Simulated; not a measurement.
The geometry is COD entry 1535251, unchecked; take it as a test cell. It differs from other determinations.

TePt: DFT, PBE, PAW with the program's default frozen-core files, scalar-relativistic.

Command: `dft run input.yaml --threads 1 --pin off --max-ram 4096MiB --backend cpu --events-out ev --progress --plain --runs-dir out` The run took 60 s on 1 thread of Arm Neoverse V2 (shared host), peak memory 0.59 GiB.

```yaml
crystal:
  lattice:
    - [1.9815661262, 1.1440577364, 6.6610305258]
    - [-1.9815661262, 1.1440577364, 6.6610305258]
    - [0.0, -2.2881154728, 6.6610305258]
  atoms:
    - { symbol: Te, position: [0.598, 0.598, 0.598] }
    - { symbol: Te, position: [0.402, 0.402, 0.402] }
    - { symbol: Pt, position: [0.8703333333, 0.8703333333, 0.8703333333] }
    - { symbol: Pt, position: [0.1296666667, 0.1296666667, 0.1296666667] }
kpoints:
  mp_grid: { grid: [10, 10, 10] }
  band_path:
    path:
      - [0.0, 0.0, 0.0]
      - [0.5, 0.5, 0.5]
      - [0.8136670733, 0.1863329267, 0.5]
      - [0.5, -0.1863329267, 0.1863329267]
      - [0.5, 0.0, 0.0]
      - [0.0, 0.0, 0.0]
      - [0.3431664634, -0.3431664634, 0.0]
      - [0.6568335366, 0.0, 0.3431664634]
      - [0.5, 0.0, 0.5]
    npoints: 14
scf:
  occupations: { method: fermi_dirac, width: 0.03 }
hamiltonian:
  xc: pbe
  pseudopotentials: { kind: paw }
output:
  forces: true
  stress: true
  eigenvalues: true
  efg: { contact_densities: true }
  populations: true
  bader: true
  dos: { projected: true, de: 0.2, e_range: [-14, 8] }
  write_density: true
  write_potential: true
  elf: true
  volumetric_format: npy
```

Output:

```
basis.fft_grid_basis auto: the FFT boxes are laid along the combinations [[1, -1, 0], [0, 1, 0], [0, -1, 1]] of the cell's own vectors, 3.963, 7.043 and 3.963 Å long. The dense box has 27×48×27 points. Along the cell's own vectors, as sized, it would have 48×48×48, 3.16 times as many. Of the 12 symmetry operations that the crystal satisfies within crystal.symmetry.tolerance (time reversal apart; of a slab, those that keep its plane) the dense box along the cell's own vectors carries 12, and the one as laid loses 8 of those. basis.fft_grid_basis: typed keeps the cell's own vectors: state it where this run's energies or levels are differenced outside the engine with another run's, or held beside a run that keeps those vectors. Those combinations have planes normal to reciprocal vector 3, as the cell's own vectors have. Each planar average written beside output.write_density, output.write_potential has a row for each plane of the box: 27. The volumetric files lie along those combinations, not along the cell's own vectors: a cube or XSF file states them, and fields.json those of NumPy files.
Te, Pt: output.efg is read without spin–orbit coupling, which moves field gradients at and beside such atoms by some per cent and up to a factor of two; PAW files take it under magnetization.noncollinear and magnetization.spin_orbit
Engine: dft
Pseudopotentials: kind: paw
Pseudopotential: Te, paw, valence charge 16, recommended cutoff 420 eV (normal)
Pseudopotential: Pt, paw, valence charge 18, recommended cutoff 420 eV (normal)
Functional definition: PBE
  parameter kappa = 0.804
  parameter beta = 0.06672455060314922
  exchange = pbe_x(kappa = kappa, mu = beta*pi^2/3)
  correlation = pbe_c(beta = beta)
Crystal: 4 atoms, lattice volume = 90.604 Å³
Basis set: ecut = 420 eV, 1775 PW (Γ), FFT grids on a1−a2, a2, −a2+a3, exchange–correlation on 54×96×54 points (8 copies of the dense FFT grid, shifted against one another)
Bands: 41, of which v1, the nominal top of the filled ones, is band 34 counted from 1 (33 counted from 0)
Symmetry: 12 space group operations
Space group: R-3m (ITA 166), of the structure as read, at distance tolerance 4.5e-5 Å
k-points: 116 of 1000
Non-local potential: Te, projectors of the file, l = 0: 2, l = 1: 2, l = 2: 2, l = 3: 2
Non-local potential: Pt, projectors of the file, l = 0: 3, l = 1: 2, l = 2: 2, l = 3: 1
PAW form: soft (Blöchl's): semilocal exchange-correlation on the pseudo side does not see the compensation charge
PAW one-centre angular grid: Te, 590 points (default); XC on 64 Gauss nodes
PAW one-centre angular grid: Pt, 590 points (default); XC on 64 Gauss nodes
Initial density: superposition of atomic densities (neutral atoms: chi_scale 0, normalization atom), corrected by the library's trained network
Initial wavefunctions: pseudopotential atomic-orbital guess
Functional: x = pbe(κ = 0.804, μ = 0.2195149727645171), c = pbe(β = 0.06672455060314922)
SCF iter   1: F=—  HF=-39007.231025 eV  |F-HF|=—  |Δ(HF+E_count)|=         —  Δρ=4.43e-3  dr2=1.81e-2  ethr=1.77e-3  ⟨swp⟩=6.6  Hψ=19101  notcnv=0  defer=3
preconditioner: auto → LDOS  [metal: Δε(μ)=0.044 eV  Ē_g=8.804 eV  σ=0.030 eV  W_gap=0.32  n_scr=28 (ndim 8)  ℏωp=22.1 eV  f_vac=0.021  D(μ)=1.69/eV (n_scr^D=2)  β→1.0]
SCF iter   2: F=—  HF=-39007.231866 eV  |F-HF|=—  |Δ(HF+E_count)|=   8.41e-4  Δρ=2.39e-3  dr2=7.18e-3  ethr=2.66e-5  ⟨swp⟩=2.9  Hψ=9629  notcnv=0  defer=236
SCF iter   3: F=—  HF=-39007.230054 eV  |F-HF|=—  |Δ(HF+E_count)|=   1.81e-3  Δρ=5.49e-4  dr2=3.73e-4  ethr=1.06e-5  ⟨swp⟩=2.0  Hψ=8110  notcnv=0  defer=236
SCF iter   4: F=—  HF=-39007.229984 eV  |F-HF|=—  |Δ(HF+E_count)|=   7.00e-5  Δρ=1.25e-4  dr2=1.47e-5  ethr=5.48e-7  ⟨swp⟩=2.0  Hψ=7514  notcnv=0  defer=236
SCF iter   5: F=—  HF=-39007.229984 eV  |F-HF|=—  |Δ(HF+E_count)|=   3.75e-8  Δρ=4.44e-5  dr2=1.85e-6  ethr=2.16e-8  ⟨swp⟩=2.6  Hψ=7829  notcnv=0  defer=236
SCF iter   6: F=-39007.229984 eV  HF=-39007.229984 eV  |F-HF|=1.37e-8  |Δ(HF+E_count)|=   2.59e-7  Δρ=9.01e-6  dr2=5.44e-8  ethr=1.47e-10  ⟨swp⟩=12.6  Hψ=37023  notcnv=0
SCF 1 converged in 6 iterations: F = -39007.229984 eV  dr2 = 5.44e-8
  greatest PAW one-centre occupation: 1.000 electrons in one spin orbital (limit 2), on the Pt atom at site 3 (counted from 0), in its partial waves of l = 0
NSCF: frozen V_eff on 113 k-points
SCF converged after 6 iterations
Free energy (F): -39007.229984 eV
Harris-Foulkes:  -39007.229984 eV  (|F-HF|=1.37e-8)
Internal energy: -39007.224606 eV  (E = F + TS)
E sigma→0 (E₀):  -39007.227295 eV
Entropy (-TS):   -0.005378 eV (-1.345 meV/atom)
Fermi energy:    14.601920 eV
--- Per-component energies (eV) ---
  E_band       = -924.590758
  E_kinetic    = 1641.878834
  E_local      = -6983.960273  (includes V_loc(G=0)·N_el)
  E_nonlocal   = -221.452133
  E_hartree    = 3397.793380
  E_xc         = -774.331655
  E_vxc        = -816.952943  (∫ρ·V_xc dr)
  E_paw        = -28234.240324  (= ΣΔE_a)
  E_vpaw       = -1339.695181  (= ΣTr[D̂ρ^β])
  E_aug_tail   = -0.000030  (compensation charges beyond the density's cutoff)
  E_ewald      = -7832.912406
  E_smearing   = -0.005378  (= −TS)
  E_closure    = 0.000000  (closes the sum)
  Σ components = -39007.229984   (vs F -39007.229984, Δ=0.00e0)
--- Forces (eV/Å), atoms counted from 1 ---
  atom   1  Te     0.00000000    -0.00000000     0.36428999
  atom   2  Te    -0.00000000    -0.00000000    -0.36428999
  atom   3  Pt     0.00000000    -0.00000000    -0.11876609
  atom   4  Pt     0.00000000     0.00000000     0.11876609
  max |Σ_I F_I| component: 1.16e-18 eV/Å
--- Stress (GPa, compression-positive) ---
        5.301727       0.000000       0.000000
        0.000000       5.301727      -0.000000
        0.000000       0.000000       4.481622
  P = ⅓ Tr σ = 5.0284 GPa (50.284 kbar)
--- PAW observables at the nuclei: V_zz in 10²¹ V/m², potentials from the cell's mean, atoms counted from 1 ---
  atom   1  Te V_zz =    -9.337730   η = 0.0000   by run symmetry: allowed
            electrostatic potential = -8654.192786 V   contact ρ = 1468750.481296 e/Å³
  atom   2  Te V_zz =    -9.337730   η = 0.0000   by run symmetry: allowed
            electrostatic potential = -8654.192786 V   contact ρ = 1468750.481296 e/Å³
  atom   3  Pt V_zz =    +1.094100   η = 0.0000   by run symmetry: allowed
            electrostatic potential = -16118.355330 V   contact ρ = 12084549.099490 e/Å³
  atom   4  Pt V_zz =    +1.094100   η = 0.0000   by run symmetry: allowed
            electrostatic potential = -16118.355330 V   contact ρ = 12084549.099490 e/Å³
--- Band table (eV; the first three rows and the last of 116) ---
  k-point 0: bands = ["-83.8216", "-83.8001", "-38.1769", "-38.1769", "-38.0475", "-38.0475", "-38.0005", "-37.8988", "-22.7815", "-22.7815", "-22.7783", "-22.7783", "-22.7531", "-22.7531", "-22.7501", "-22.7501", "-22.7426", "-22.7407", "1.2580", "2.8087", "7.7882", "9.0906", "9.0906", "9.7619", "9.7619", "10.1997", "11.5404", "11.5404", "12.5978", "12.5978", "12.8419", "15.2845", "15.2845", "15.4483", "15.8979", "17.4606", "17.4606", "19.2439", "20.6904", "20.9908", "20.9908"]
  k-point 1: bands = ["-83.8211", "-83.8006", "-38.1785", "-38.1770", "-38.0587", "-38.0461", "-37.9896", "-37.8991", "-22.7816", "-22.7813", "-22.7784", "-22.7780", "-22.7533", "-22.7532", "-22.7503", "-22.7498", "-22.7424", "-22.7405", "1.3616", "2.8442", "7.8958", "9.1115", "9.1478", "9.6185", "9.8935", "10.2446", "11.2566", "11.3826", "12.5852", "12.6191", "12.9044", "14.2792", "15.2248", "15.7966", "16.4923", "16.7229", "17.1801", "19.7054", "20.4118", "20.9063", "21.2695"]
  k-point 2: bands = ["-83.8197", "-83.8019", "-38.1824", "-38.1769", "-38.0788", "-38.0427", "-37.9701", "-37.9002", "-22.7817", "-22.7806", "-22.7788", "-22.7771", "-22.7539", "-22.7533", "-22.7506", "-22.7492", "-22.7418", "-22.7398", "1.6515", "2.9480", "8.1384", "8.9952", "9.1932", "9.5519", "10.2543", "10.2693", "11.0396", "11.0518", "12.4766", "12.5518", "12.8448", "13.3092", "14.7963", "15.0688", "15.9946", "16.5687", "17.5595", "19.4888", "20.2572", "21.0377", "21.8962"]
  k-point 115: bands = ["-83.8216", "-83.8002", "-38.1770", "-38.1770", "-38.0475", "-38.0475", "-38.0005", "-37.8989", "-22.7816", "-22.7816", "-22.7783", "-22.7783", "-22.7536", "-22.7536", "-22.7496", "-22.7496", "-22.7433", "-22.7401", "1.8347", "1.9492", "9.1171", "9.1180", "9.1180", "9.7006", "9.7006", "9.7578", "11.5551", "11.5551", "12.6145", "12.6145", "12.8925", "12.9799", "15.8510", "15.8510", "16.5563", "16.5563", "18.1287", "19.1971", "19.4094", "21.4158", "21.4158"]
--- Löwdin populations: 4 sites ---
  site symbol       q [e]
     0     Te     15.8939
     1     Te     15.8939
     2     Pt     17.8949
     3     Pt     17.8949
  spilling = 0.006211 (of n_electrons = 68.000000)
--- Bader charges: 4 sites ---
  site symbol  charge [e]  shift [e]
     0     Te      0.4025     0.0014
     1     Te      0.4025     0.0014
     2     Pt     -0.4025     0.0014
     3     Pt     -0.4025     0.0014
  estimated error of the sums over rays = 4.1e-4 e
```

populations.tsv:

```
# site	symbol	l	j	q
# orbitals = lowdin
# n_electrons = 68.000000
# spilling = 0.006211
0	Te	0_5S	-	1.869523
0	Te	1_5P	-	4.025606
0	Te	2_4D	-	9.998759
1	Te	0_5S	-	1.869523
1	Te	1_5P	-	4.025606
1	Te	2_4D	-	9.998759
2	Pt	0_5S	-	1.982807
2	Pt	0_6S	-	0.904051
2	Pt	1_5P	-	5.995208
2	Pt	2_5D	-	9.012875
3	Pt	0_5S	-	1.982807
3	Pt	0_6S	-	0.904051
3	Pt	1_5P	-	5.995208
3	Pt	2_5D	-	9.012875
```

bader_charges.tsv:

```
# site	symbol	x_ang	y_ang	z_ang	partial_charge_e	electrons	volume_ang3	relative_density_drop	shared_charge_e	partial_wave_shift_e
# quadrature_error_electrons = 4.1e-4
0	Te	0.0000	0.0000	11.9499	0.40250	51.59750	25.50	-	0.40250	0.00138
1	Te	0.0000	0.0000	8.0332	0.40248	51.59752	25.50	-	0.40248	0.00138
2	Pt	0.0000	0.0000	17.3920	-0.40250	78.40250	19.80	-	-0.40250	0.00138
3	Pt	0.0000	0.0000	2.5911	-0.40248	78.40248	19.80	-	-0.40248	0.00138
```
